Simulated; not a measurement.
# PbI2 (P-3m1): notebook

One crystal, PbI2, is run at these levels: PBEsol; tasks: single point, equation of state.

Everything below comes from runs of the program. Logs are shortened: lines on timing, memory, paths and dates and some standing lists are left out, and cuts for length are marked.

**1. Starting point**

Symmetry: P-3m1, No. 164, trigonal system. Conventional cell: a = 4.555 Å, b = 4.555 Å, c = 6.977 Å, α = 90.00°, β = 90.00°, γ = 120.00°. Pb (site symmetry -3m) is surrounded by 6 I at 3.21 Å. Around I (site symmetry 3m) lie 3 Pb at 3.21 Å.

**2. Single point, PBEsol, 39.28 Å³/atom (volume scaled by 0.94)**

input.yaml reads:

```yaml
crystal:
  lattice:
    - [4.4620147252, 0.0, 0.0]
    - [-2.2310073626, 3.864218104, 0.0]
    - [0.0, 0.0, 6.8345722805]
  atoms:
    - { symbol: Pb, position: [0.0, 0.0, 0.0] }
    - { symbol: I, position: [0.6666666667, 0.3333333333, 0.735] }
    - { symbol: I, position: [0.3333333333, 0.6666666667, 0.265] }
kpoints:
  mp_grid: { grid: [7, 7, 4] }
scf:
  occupations: { method: fermi_dirac, width: 0.05 }
hamiltonian:
  xc: pbesol
  pseudopotentials: { kind: all_electron, lapw: { basis_error: 0.002 } }
output:
  forces: true
  stress: true
  eigenvalues: true
```

Potentials or basis: all-electron LAPW, scalar-relativistic.

On the command line:

```console
$ dft run input.yaml --threads 2 --pin off --max-ram 6144MiB --backend cpu --events-out ev --progress --plain --runs-dir out
```

Output:

```text
Warning: RAYON_NUM_THREADS=2 ignored (pool sized by the plan → 2); use --threads N
LAPW: plane waves up to 6.737 Å⁻¹, error target 2.0e-3 eV per atom; small_component_spin mean_spin; I in spheres of 1.527 Å, 25 of its electrons in bands, Dirac shells []; Pb in spheres of 1.622 Å, 36 of its electrons in bands, Dirac shells [] (how accurate: hamiltonian.pseudopotentials.lapw.basis_error, Limitations)
Engine: dft, x86_64-unknown-linux-gnu
Pseudopotentials: kind: all_electron
Pseudopotential: Pb, LAPW, valence charge 36, lapw/all_electron/scalar/gaussian/Pb, Koelling and Harmon's equation, gaussian nucleus
Pseudopotential: I, LAPW, valence charge 25, lapw/all_electron/scalar/gaussian/I, Koelling and Harmon's equation, gaussian nucleus
Functional definition: PBEsol
  exchange = pbesol_x
  correlation = pbesol_c
Crystal: 3 atoms, lattice volume = 117.843 Å³
Basis set: ecut = 172.90660011661177 eV, 615 PW (Γ), exchange–correlation at level 2
Bands: 52, of which v1, the nominal top of the filled ones, is band 43 counted from 1 (42 counted from 0)
Symmetry: 12 space group operations
Space group: P-3m1 (ITA 164), of the structure as read, at distance tolerance 4.9e-5 Å
k-points: 28 of 196
Non-local potential: Pb, projectors of the file, none
Non-local potential: I, projectors of the file, none
Initial density: superposition of atomic densities (chi_scale 0.1, normalization cell, long waves kept (reshape's long-wave potential 0.12 eV rms))
Initial wavefunctions: plane waves of lowest kinetic energy (no species holds an atomic orbital)
Functional: x = pbesol(κ = 0.804, μ = 0.12345679012345678), c = pbesol(β = 0.046)
iter 1 solved again at ethr=4.78e-4 eV; its pass at ethr=1.00e-1 eV (dr2=4.11e-1 eV) is discarded
SCF iter   1: F=—  HF=-955039.648341 eV  |F-HF|=—  |Δ(HF+E_count)|=         —  Δρ=1.13e-2  dr2=4.11e-1  ethr=4.78e-4  ⟨swp⟩=2.8  Hψ=9102  notcnv=0
preconditioner: auto → Resta (q_TF=auto, 2.589 Å⁻¹)  ε∞=2.4  [insulator: Δε(μ)=2.268 eV  Ē_g=15.107 eV  σ=0.050 eV  W_gap=1.00  n_scr=34 (ndim 8)  ℏωp=18.1 eV  f_vac=0.223  D(μ)=0.00/eV (n_scr^D=0)  ε∞_Penn≈2.4]
SCF iter   2: F=—  HF=-955039.534679 eV  |F-HF|=—  |Δ(HF+E_count)|=   1.14e-1  Δρ=5.33e-3  dr2=6.00e-2  ethr=4.78e-4  ⟨swp⟩=2.2  Hψ=4514  notcnv=0
SCF iter   3: F=—  HF=-955039.530230 eV  |F-HF|=—  |Δ(HF+E_count)|=   4.45e-3  Δρ=2.53e-3  dr2=1.47e-2  ethr=6.98e-5  ⟨swp⟩=2.0  Hψ=4256  notcnv=0
iter 4 solved again at ethr=6.71e-7 eV; its pass at ethr=1.71e-5 eV (dr2=5.77e-4 eV) is discarded
SCF iter   4: F=—  HF=-955039.531115 eV  |F-HF|=—  |Δ(HF+E_count)|=   8.85e-4  Δρ=5.14e-4  dr2=5.78e-4  ethr=6.71e-7  ⟨swp⟩=2.0  Hψ=7224  notcnv=0
SCF iter   5: F=—  HF=-955039.531085 eV  |F-HF|=—  |Δ(HF+E_count)|=   2.98e-5  Δρ=9.80e-5  dr2=1.39e-5  ethr=6.71e-7  ⟨swp⟩=2.2  Hψ=4261  notcnv=0
SCF iter   6: F=—  HF=-955039.531087 eV  |F-HF|=—  |Δ(HF+E_count)|=   1.93e-6  Δρ=4.53e-5  dr2=4.24e-6  ethr=1.62e-8  ⟨swp⟩=3.0  Hψ=4417  notcnv=0
SCF iter   7: F=—  HF=-955039.531090 eV  |F-HF|=—  |Δ(HF+E_count)|=   2.24e-6  Δρ=1.94e-5  dr2=7.16e-7  ethr=4.93e-9  ⟨swp⟩=3.0  Hψ=4362  notcnv=0
SCF iter   8: F=-955039.531091 eV  HF=-955039.531091 eV  |F-HF|=6.32e-8  |Δ(HF+E_count)|=   1.92e-6  Δρ=5.71e-6  dr2=8.08e-8  ethr=8.32e-10  ⟨swp⟩=3.0  Hψ=4485  notcnv=0
SCF 1 converged in 8 iterations: F = -955039.531091 eV  dr2 = 8.08e-8
SCF converged after 8 iterations
Free energy (F): -955039.531091 eV
Harris-Foulkes:  -955039.531091 eV  (|F-HF|=6.32e-8)
Internal energy: -955039.531091 eV  (E = F + TS)
E sigma→0 (E₀):  -955039.531091 eV
Fermi energy:    9.236913 eV
--- Per-component energies (eV) ---
  E_band       = -5122.613108
  E_kinetic    = 1064424.352721
  E_xc         = -20145.440610
  E_electrostatic = -1999318.443203  (all electrons and nuclei)
  E_smearing   = -0.000000  (= −TS)
  E_closure    = 0.000000  (closes the sum)
  E_atoms      = -955030.282256  (free atoms, spherical and without spin; not in F)
  Σ components = -955039.531091   (vs F -955039.531091, Δ=0.00e0)
  Basis errors (estimates in eV, not in F): energy 8.3e-4 per atom: plane waves 7.8e-4 (4.4e-4 summed), levels above the bands 4.1e-68, relativity 9.8e-8, radial functions 4.5e-5, core shells 1.4e-8; eigenvalues (radial functions only) 4.1e-5; not estimated: angular momenta, meshes, grids; target (lapw.basis_error) 2.0e-3; muffin-tin radii I 1.527 Å, Pb 1.622 Å
--- Forces (eV/Å), atoms counted from 1 ---
  atom   1  Pb    -0.00000000    -0.00000000     0.00000000
  atom   2  I      0.00000000     0.00000000    -0.34576308
  atom   3  I      0.00000000    -0.00000000     0.34576308
  max |Σ_I F_I| component: 1.11e-16 eV/Å
--- Stress (GPa, compression-positive) ---
        1.983498       0.000000       0.000000
        0.000000       1.983498       0.000000
        0.000000       0.000000       2.133820
  P = ⅓ Tr σ = 2.0336 GPa (20.336 kbar)
--- Band table (eV; the first three rows and the last of 28) ---
  k-point 0: bands = ["-165.9050", "-165.9050", "-130.5858", "-119.6311", "-119.6286", "-119.6286", "-119.6272", "-119.6260", "-119.6260", "-119.6256", "-112.9714", "-112.9714", "-112.9695", "-112.9695", "-112.9695", "-112.9695", "-72.3809", "-72.3780", "-72.3780", "-35.8890", "-35.8890", "-35.8885", "-35.8885", "-35.8869", "-35.8868", "-35.8855", "-35.8855", "-35.8855", "-35.8855", "-7.9226", "-7.9226", "-7.8971", "-7.8864", "-7.8864", "-4.4703", "-3.5802", "1.1346", "6.9074", "6.9775", "6.9775", "7.0869", "7.0869", "7.3428", "10.4748", "11.4931", "11.4931", "14.5211", "15.5269", "15.8770", "15.9772", "15.9772", "16.8127"]
  k-point 1: bands = ["-165.9050", "-165.9050", "-130.5858", "-119.6311", "-119.6286", "-119.6286", "-119.6272", "-119.6260", "-119.6260", "-119.6256", "-112.9714", "-112.9714", "-112.9695", "-112.9695", "-112.9695", "-112.9695", "-72.3809", "-72.3780", "-72.3780", "-35.8890", "-35.8890", "-35.8885", "-35.8885", "-35.8869", "-35.8868", "-35.8856", "-35.8856", "-35.8855", "-35.8855", "-7.9226", "-7.9226", "-7.8971", "-7.8864", "-7.8864", "-4.3930", "-3.7000", "1.2711", "6.3133", "6.8797", "6.8797", "7.2108", "7.2108", "7.8886", "10.3624", "11.3792", "11.3792", "14.5292", "15.3875", "15.5740", "15.5740", "16.6303", "17.2619"]
  k-point 2: bands = ["-165.9050", "-165.9050", "-130.5858", "-119.6311", "-119.6286", "-119.6286", "-119.6272", "-119.6260", "-119.6260", "-119.6256", "-112.9714", "-112.9714", "-112.9695", "-112.9695", "-112.9695", "-112.9695", "-72.3809", "-72.3780", "-72.3780", "-35.8890", "-35.8890", "-35.8885", "-35.8885", "-35.8869", "-35.8869", "-35.8856", "-35.8856", "-35.8855", "-35.8855", "-7.9226", "-7.9226", "-7.8970", "-7.8864", "-7.8864", "-4.2791", "-3.8548", "1.4138", "5.9602", "6.8290", "6.8290", "7.2884", "7.2884", "8.1986", "10.2412", "11.2707", "11.2707", "14.3495", "15.3357", "15.3357", "15.9925", "16.6095", "17.0786"]
  k-point 27: bands = ["-165.9050", "-165.9050", "-130.5858", "-119.6311", "-119.6286", "-119.6286", "-119.6272", "-119.6260", "-119.6260", "-119.6256", "-112.9714", "-112.9714", "-112.9695", "-112.9695", "-112.9695", "-112.9695", "-72.3809", "-72.3780", "-72.3780", "-35.8889", "-35.8888", "-35.8887", "-35.8886", "-35.8867", "-35.8867", "-35.8855", "-35.8854", "-35.8854", "-35.8854", "-7.9642", "-7.9401", "-7.8861", "-7.8821", "-7.8752", "-3.5342", "-3.4543", "0.4800", "4.7346", "4.8514", "5.3251", "7.1921", "7.2318", "8.0518", "11.4291", "11.6311", "12.3397", "14.8111", "15.3917", "15.6403", "16.1433", "17.4053", "17.5768"]
```

Wall time 18 s (2 threads of AMD EPYC 7R43 (Zen 3), shared host); peak memory 0.4 GiB.

What came out:

```
Free energy            : -955039.5311 eV
Pressure               : 2.0 GPa
Largest force          : 0.346 eV/Å
Band gap on the k mesh : 2.04 eV, direct
```

Caveat: spin-orbit coupling is left out, which as a rule narrows the gap of such compounds by several tenths of an eV; an odd mesh through Γ misses points on the zone boundary, where band edges often lie; this functional lacks dispersion, which binds the layers, so the pressure and a relaxed spacing across them are unreliable.

**3. Single point, PBEsol, 40.12 Å³/atom (volume scaled by 0.96)**

Changes to input.yaml since step 2:

```diff
@@ -2,5 +2,5 @@
   lattice:
-    - [4.4620147252, 0.0, 0.0]
-    - [-2.2310073626, 3.864218104, 0.0]
-    - [0.0, 0.0, 6.8345722805]
+    - [4.4934383994, 0.0, 0.0]
+    - [-2.2467191997, 3.8914318042, 0.0]
+    - [0.0, 0.0, 6.882704657]
   atoms:
```

Potentials or basis: all-electron LAPW, scalar-relativistic.

On the command line:

```console
$ dft run input.yaml --threads 2 --pin off --max-ram 6144MiB --backend cpu --events-out ev --progress --plain --runs-dir out
```

Wall time 17 s (2 threads of AMD EPYC 7R43 (Zen 3), shared host); peak memory 0.37 GiB.

The run converged. Its results:

```yaml
Free_energy: -955039.5570 eV
Pressure: 1.3 GPa
Largest_force: 0.225 eV/Å
Band_gap_on_the_k_mesh: 2.07 eV, direct
```

Caveat: spin-orbit coupling is left out, which as a rule narrows the gap of such compounds by several tenths of an eV; an odd mesh through Γ misses points on the zone boundary, where band edges often lie; this functional lacks dispersion, which binds the layers, so the pressure and a relaxed spacing across them are unreliable.

**4. Single point, PBEsol, 40.95 Å³/atom (volume scaled by 0.98)**

Changes to input.yaml since step 3:

```diff
@@ -2,5 +2,5 @@
   lattice:
-    - [4.4934383994, 0.0, 0.0]
-    - [-2.2467191997, 3.8914318042, 0.0]
-    - [0.0, 0.0, 6.882704657]
+    - [4.5244286091, 0.0, 0.0]
+    - [-2.2622143045, 3.918270113, 0.0]
+    - [0.0, 0.0, 6.9301730857]
   atoms:
```

On the command line:

```console
$ dft run input.yaml --threads 2 --pin off --max-ram 6144MiB --backend cpu --events-out ev --progress --plain --runs-dir out
```

Wall time 17 s (2 threads of AMD EPYC 7R43 (Zen 3), shared host); peak memory 0.39 GiB.

It converged, with:

```yaml
Free_energy: -955039.5721 eV
Pressure: 0.6 GPa
Largest_force: 0.113 eV/Å
Band_gap_on_the_k_mesh: 2.09 eV, direct
```

Caveat: spin-orbit coupling is left out, which as a rule narrows the gap of such compounds by several tenths of an eV; an odd mesh through Γ misses points on the zone boundary, where band edges often lie; this functional lacks dispersion, which binds the layers, so the pressure and a relaxed spacing across them are unreliable.

**5. Single point, PBEsol, 41.79 Å³/atom**

Changes to input.yaml since step 4:

```diff
@@ -2,5 +2,5 @@
   lattice:
-    - [4.5244286091, 0.0, 0.0]
-    - [-2.2622143045, 3.918270113, 0.0]
-    - [0.0, 0.0, 6.9301730857]
+    - [4.555, 0.0, 0.0]
+    - [-2.2775, 3.9447457142, 0.0]
+    - [0.0, 0.0, 6.977]
   atoms:
```

On the command line:

```console
$ dft run input.yaml --threads 2 --pin off --max-ram 6144MiB --backend cpu --events-out ev --progress --plain --runs-dir out
```

It took 15 s on 2 threads of AMD EPYC 7R43 (Zen 3), shared host; peak memory 0.41 GiB.

It converged, with:

```yaml
Free_energy: -955039.5775 eV
Pressure: 0.1 GPa
Largest_force: 0.009 eV/Å
Band_gap_on_the_k_mesh: 2.12 eV, direct
```

Caveat: spin-orbit coupling is left out, which as a rule narrows the gap of such compounds by several tenths of an eV; an odd mesh through Γ misses points on the zone boundary, where band edges often lie; this functional lacks dispersion, which binds the layers, so the pressure and a relaxed spacing across them are unreliable.

**6. Single point, PBEsol, 42.62 Å³/atom (volume scaled by 1.02)**

Changes to input.yaml since step 5:

```diff
@@ -2,5 +2,5 @@
   lattice:
-    - [4.555, 0.0, 0.0]
-    - [-2.2775, 3.9447457142, 0.0]
-    - [0.0, 0.0, 6.977]
+    - [4.585166442, 0.0, 0.0]
+    - [-2.292583221, 3.9708706194, 0.0]
+    - [0.0, 0.0, 7.0232066446]
   atoms:
```

Potentials or basis: all-electron LAPW, scalar-relativistic.

On the command line:

```console
$ dft run input.yaml --threads 2 --pin off --max-ram 6144MiB --backend cpu --events-out ev --progress --plain --runs-dir out
```

Wall time 15 s (2 threads of AMD EPYC 7R43 (Zen 3), shared host); peak memory 0.4 GiB.

Results (log left out):

```yaml
Free_energy: -955039.5742 eV
Pressure: -0.5 GPa
Largest_force: 0.087 eV/Å
Band_gap_on_the_k_mesh: 2.13 eV, direct
```

Caveat: spin-orbit coupling is left out, which as a rule narrows the gap of such compounds by several tenths of an eV; an odd mesh through Γ misses points on the zone boundary, where band edges often lie; this functional lacks dispersion, which binds the layers, so the pressure and a relaxed spacing across them are unreliable.

**7. Single point, PBEsol, 43.46 Å³/atom (volume scaled by 1.04)**

Changes to input.yaml since step 6:

```diff
@@ -2,5 +2,5 @@
   lattice:
-    - [4.585166442, 0.0, 0.0]
-    - [-2.292583221, 3.9708706194, 0.0]
-    - [0.0, 0.0, 7.0232066446]
+    - [4.6149410844, 0.0, 0.0]
+    - [-2.3074705422, 3.996656216, 0.0]
+    - [0.0, 0.0, 7.0688131605]
   atoms:
```

On the command line:

```console
$ dft run input.yaml --threads 2 --pin off --max-ram 6144MiB --backend cpu --events-out ev --progress --plain --runs-dir out
```

Run time: 16 s. Hardware: 2 threads of AMD EPYC 7R43 (Zen 3), shared host; peak memory 0.41 GiB.

The run converged. Its results:

* Free energy: -955039.5633 eV
* Pressure: -0.9 GPa
* Largest force: 0.175 eV/Å
* Band gap on the k mesh: 2.15 eV, direct

Caveat: spin-orbit coupling is left out, which as a rule narrows the gap of such compounds by several tenths of an eV; an odd mesh through Γ misses points on the zone boundary, where band edges often lie; this functional lacks dispersion, which binds the layers, so the pressure and a relaxed spacing across them are unreliable.

**8. Single point, PBEsol, 44.30 Å³/atom (volume scaled by 1.06)**

Changes to input.yaml since step 7:

```diff
@@ -2,5 +2,5 @@
   lattice:
-    - [4.6149410844, 0.0, 0.0]
-    - [-2.3074705422, 3.996656216, 0.0]
-    - [0.0, 0.0, 7.0688131605]
+    - [4.6443364061, 0.0, 0.0]
+    - [-2.3221682031, 4.0221133114, 0.0]
+    - [0.0, 0.0, 7.113838662]
   atoms:
```

On the command line:

```console
$ dft run input.yaml --threads 2 --pin off --max-ram 6144MiB --backend cpu --events-out ev --progress --plain --runs-dir out
```

Wall time 15 s (2 threads of AMD EPYC 7R43 (Zen 3), shared host); peak memory 0.4 GiB.

It converged, with:

```yaml
Free_energy: -955039.5455 eV
Pressure: -1.3 GPa
Largest_force: 0.258 eV/Å
Band_gap_on_the_k_mesh: 2.16 eV, direct
```

Caveat: spin-orbit coupling is left out, which as a rule narrows the gap of such compounds by several tenths of an eV; an odd mesh through Γ misses points on the zone boundary, where band edges often lie; this functional lacks dispersion, which binds the layers, so the pressure and a relaxed spacing across them are unreliable.

**9. Equation of state, PBEsol**

Potentials or basis: all-electron LAPW, scalar-relativistic.

No new run: the results of the series are fitted here.

Results:

```yaml
Equilibrium_volume: 41.88 Å³/atom
Bulk_modulus_at_fixed_shape_and_positions: 27 GPa
Pressure_derivative_of_the_bulk_modulus: 4.7
```

Energy against volume, from the lowest point:
```csv
volume (Å³/atom),energy (meV/atom)
39.281,15.45
40.117,6.83
40.953,1.79
41.788,0.00
42.624,1.08
43.460,4.73
44.296,10.65
```

Caveat: the cell was scaled at fixed shape and fractional positions, which overstates the stiffness of a crystal with free parameters, most of all of layers and chains; this functional lacks dispersion, which binds the layers, so the pressure and a relaxed spacing across them are unreliable.
